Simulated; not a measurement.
**What is wrong with this input? (TiSi)**

Intended: TiSi, r2SCAN, plane waves and PAW. The input:

```yaml
crystal:
  lattice:
    - [3.798949, 0.0, 0.0]
    - [0.0, 1.806697, 2.139481]
    - [0.0, -1.806697, 2.139481]
  atoms:
    - { symbol: Ti, position: [0.0, 0.044836, 0.044836] }
    - { symbol: Si, position: [0.5, 0.556664, 0.556664] }
basis:
  ecutwfc: 500
kpoints:
  mp_grid: { grid: [12, 16, 16] }
hamiltonian:
  xc: r2scan
scf:
  occupations: { method: fixed }
output:
  forces: true
  stress: true
  eigenvalues: true
```

Command:

```bash
dft run input.yaml --threads 1 --pin off --max-ram 2560MiB --backend cpu --events-out ev --progress --plain --runs-dir out
```

The program printed (HF is the Harris–Foulkes energy, dr2 the density residual in eV):

```text
Pseudopotential: Si, paw, valence charge 4, recommended cutoff 500 eV (meta_gga)
Crystal: 2 atoms, lattice volume = 29.369 Å³
Basis set: ecut = 500 eV, 741 PW (Γ), exchange–correlation on 120×96×96 points (64 copies of the dense FFT grid, shifted against one another)
Bands: 12, of which v1, the nominal top of the filled ones, is band 8 counted from 1 (7 counted from 0)
Symmetry: 4 space group operations
Space group: Amm2 (ITA 38), of the structure as read, at distance tolerance 3.1e-5 Å
k-points: 511 of 3072 (time reversal used)
PAW frozen core: Ti, regenerated for the run's functional (the file was generated under x = pbe(κ = 0.804, μ = 0.2195), c = pbe(β = 0.0667))
PAW frozen core: Si, regenerated for the run's functional (the file was generated under x = pbe(κ = 0.804, μ = 0.2195), c = pbe(β = 0.0667))
Initial density: superposition of atomic densities, corrected by the library's trained network
SCF iter   1: HF=-3144.396714 eV  Δρ=1.38e-2  dr2=4.83e-2  dr2_τ=2.21e-2
SCF iter   2: HF=-3144.444315 eV  Δρ=1.00e-2  dr2=4.42e-2  dr2_τ=2.60e-3
SCF iter   3: HF=-3144.435951 eV  Δρ=3.62e-3  dr2=2.44e-3  dr2_τ=1.24e-4
SCF iter   4: HF=-3144.436261 eV  Δρ=1.14e-3  dr2=1.45e-4  dr2_τ=2.98e-5
SCF iter   5: HF=-3144.436383 eV  Δρ=2.19e-4  dr2=4.47e-6  dr2_τ=6.71e-7
SCF iter   6: HF=-3144.436389 eV  Δρ=2.20e-5  dr2=8.61e-8  dr2_τ=7.67e-9
SCF iter   7: F=-3144.436389 eV  HF=-3144.436389 eV  Δρ=3.79e-6  dr2=1.76e-9  dr2_τ=1.32e-10
SCF 1 converged in 7 iterations: F = -3144.436389 eV  dr2 = 1.76e-9
SCF converged after 7 iterations
Free energy (F): -3144.436389 eV
E sigma→0 (E₀):  -3144.436389 eV
Fermi energy:    14.149222 eV
--- Forces (eV/Å), atoms counted from 1 ---
  atom   1  Ti    -0.00000000     0.00000000     0.01642870
  atom   2  Si     0.00000000    -0.00000000    -0.01639873
--- Stress (GPa, compression-positive) ---
       -1.675269      -0.000000      -0.000000
       -0.000000       0.681090       0.000000
       -0.000000       0.000000      -2.182822
  P = ⅓ Tr σ = -1.0590 GPa (-10.590 kbar)
```

Task: What is the cause?
A. A relaxation cut at too few steps
B. A total moment locked at a wrong value
C. A key that the program doesn't know
D. Fixed occupations on a metal
E. One k-point for a metal

Result: D. Bands cross the Fermi level, so no fixed count of filled bands holds at every k-point. The cure is a smearing.

Fix:

```diff
 scf:
-  occupations: { method: fixed }
+  occupations: { method: gaussian, width: 0.1 }
```

The mended run converges, with a pressure of -1.93 GPa, no gap. The faulty run's energy lay 31.3 meV per atom higher. The faulty run also carried warnings: band overlap at count; metallic iterate.

Time of the mended run: 50 s on 1 thread of Intel(R) Xeon(R) Platinum 8259CL CPU @ 2.50GHz (Skylake/Cascade Lake), with other jobs on the host, peak memory 0.66 GiB.